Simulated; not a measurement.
# Mechanical response of CsBr (Pm-3m)

```
Cs Br
1.0
     4.32259    0.00000    0.00000
     0.00000    4.32259    0.00000
     0.00000    0.00000    4.32259
Cs Br
1 1
Direct
  0.00000 0.00000 0.00000
  0.50000 0.50000 0.50000
```

The conventional cell has a = 4.323 Å, b = 4.323 Å, c = 4.323 Å, α = 90.00°, β = 90.00°, γ = 90.00°. Cs (atom 1) is surrounded by 8 Br at 3.74 Å. Br (atom 2) is surrounded by 8 Cs at 3.74 Å.

Level of theory, where no other is named: r²SCAN, all-electron LAPW, scalar-relativistic. k mesh 6×6×6, strains of ±0.008, fixed occupations, basis error target 1 meV/atom. The cell was relaxed by PAW under this functional.

The cell is cubic and carries a residual pressure of 0.01 GPa at this level. Each strain component that symmetry leaves independent is applied at ±0.008, the ions relax wherever a strain frees them, and the stress (tension positive, GPa) is read. Shears are engineering strains, γ = 2ε.

```json
{"strain": "xx", "size": "-0.008", "σxx": "-0.2602", "σyy": "-0.0766", "σzz": "-0.0766", "σyz": "0.0000", "σxz": "0.0000", "σxy": "0.0000"}
{"strain": "xx", "size": "+0.008", "σxx": "0.2294", "σyy": "0.0501", "σzz": "0.0501", "σyz": "0.0000", "σxz": "0.0000", "σxy": "0.0000"}
{"strain": "yz", "size": "-0.008", "σxx": "-0.0130", "σyy": "-0.0126", "σzz": "-0.0126", "σyz": "-0.0653", "σxz": "0.0000", "σxy": "0.0000"}
{"strain": "yz", "size": "+0.008", "σxx": "-0.0130", "σyy": "-0.0126", "σzz": "-0.0126", "σyz": "0.0653", "σxz": "0.0000", "σxy": "0.0000"}
```

A central difference gives one constant, for example C11 ≈ (0.2294 − (-0.2602))/(0.016) = 30.6 GPa; the program then imposes the crystal's symmetry on the whole matrix.

Question: What are the independent elastic constants?

Answer: C11 = 30.6, C12 = 7.9, C44 = 8.2 GPa.

Question: Do they meet the Born conditions?

Answer: C11 − C12 = 22.7, C11 + 2C12 = 46.4 and C44 = 8.2 GPa must all be positive, so the crystal is elastically stable; that says nothing yet of its phonons.

Question: What moduli does a random aggregate of grains have?

Answer: B = (C11 + 2C12)/3 = 15.5 GPa. G_V = (C11 − C12 + 3C44)/5 = 9.4 and G_R = 5(C11 − C12)C44/(4C44 + 3(C11 − C12)) = 9.2, so G_H = 9.3 GPa. Then E = 9BG/(3B + G) = 23.3 GPa, ν = (3B − 2G)/(6B + 2G) = 0.249 and B/G = 1.66, on the brittle side of Pugh's 1.75 (a rule of thumb, made for metals; it doesn't predict ductility here).

Question: With the density of 4.375 g/cm³, how fast does sound travel, and what Debye temperature follows?

Answer: 

```tsv
direction	slow (m/s)	middle (m/s)	fast (m/s)
[100]	1366	1366	2644
[110]	1366	1610	2504
[111]	1533	1533	2455
```

The mean of v⁻³ over directions and branches gives v_m = 1616 m/s and θ_D = (ħ/k_B) v_m (6π²n)^(1/3) = 140 K, n being atoms per volume. Young's modulus spans 21 to 27 GPa over directions, and the universal anisotropy index is 0.13.

Question: How far do the constants move if PAW replaces LAPW in the same cell?

Answer: 

```
constant  LAPW (GPa)  PAW (GPa)  difference
     C11        30.6       30.6         0.0
     C12         7.9        7.9         0.0
     C44         8.2        8.1        -0.1
```

Question: How do the constants change if the ions are clamped to the homogeneous strain?

Answer: None moves by more than 0.3 GPa: by symmetry a homogeneous strain puts no force on these sites.

Question: What happens at 30 GPa (cell relaxed there)?

Answer: The volume falls to 0.5942 of its value, and C11 = 150.3, C12 = 119.9, C44 = 91.1 GPa (slopes of the stress), in this structure whether or not another phase takes over.

Limits of these numbers: the frozen-core PAW files of the compared runs were fitted under PBE, their cores solved anew for this functional.

Time and hardware: 4 timed runs behind this (r2SCAN elastic-constant; inputs of 2 atoms) took 22 to 50 s of wall time each, on one thread of Intel Xeon Platinum 8488C (Sapphire Rapids). Launch command: `dft run input.yaml --threads 1 --pin off --max-ram 2560MiB --backend cpu --events-out ev --progress --plain --runs-dir out`. The hosts were shared with other jobs. The program was a development build.
